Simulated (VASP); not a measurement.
Here is a VASP 6.6.1 calculation.

The input INCAR:

```
ALGO = Normal
EDIFF = 1E-7
ENCUT = 520
GGA = PE
ISIF = 2
ISMEAR = -1
LASPH = True
LCHARG = False
LREAL = False
LWAVE = False
NBANDS = 30
NELM = 100
PREC = Accurate
SIGMA = 0.05
```

File KPOINTS:

```
k-points
0
Gamma
  7 7 7
```

Contents of POSCAR:

```
GaPt3
1.0
    3.9098775800      0.0000000000      0.0000000000
    0.0000000000      3.9098775800      0.0000000000
    0.0000000000      0.0000000000      3.9098775800
Pt Ga
3 1
Direct
    0.4951570000      0.0054990000      0.5153020000
    0.5145920000      0.4958000000      0.0019670000
    0.0017900000      0.5065610000      0.4907630000
   -0.0007110000      0.0095840000     -0.0064840000
```

Potentials or basis: VASP PAW PBE potentials, release 64 (Pt, Ga_d).

Run with:

```sh
$ cat potpaw_PBE.64/Pt/POTCAR potpaw_PBE.64/Ga_d/POTCAR > POTCAR
$ mpirun -np 1 vasp_std > vasp.out
```

**Question.** Predict the band gap on the k mesh.

**Answer.** None (metal or under the smearing width).

**Question.** Predict the pressure.

**Answer.** 6.1 GPa.

**Question.** Estimate the largest force.

**Answer.** 0.579 eV/Å.

Forces on the atoms (eV/Å):
```
Pt   0.091 -0.316 -0.460
Pt  -0.421  0.380  0.115
Pt   0.226  0.092  0.193
Ga   0.104 -0.156  0.151
```

The run has no spin-orbit coupling, so splittings on Pt are missing.

Time and hardware: the PBE single point behind this (4 atoms in its input) needed 3.4 min of wall time on one MPI rank of Intel Xeon Platinum 8488C (Sapphire Rapids). The host was shared with other jobs.
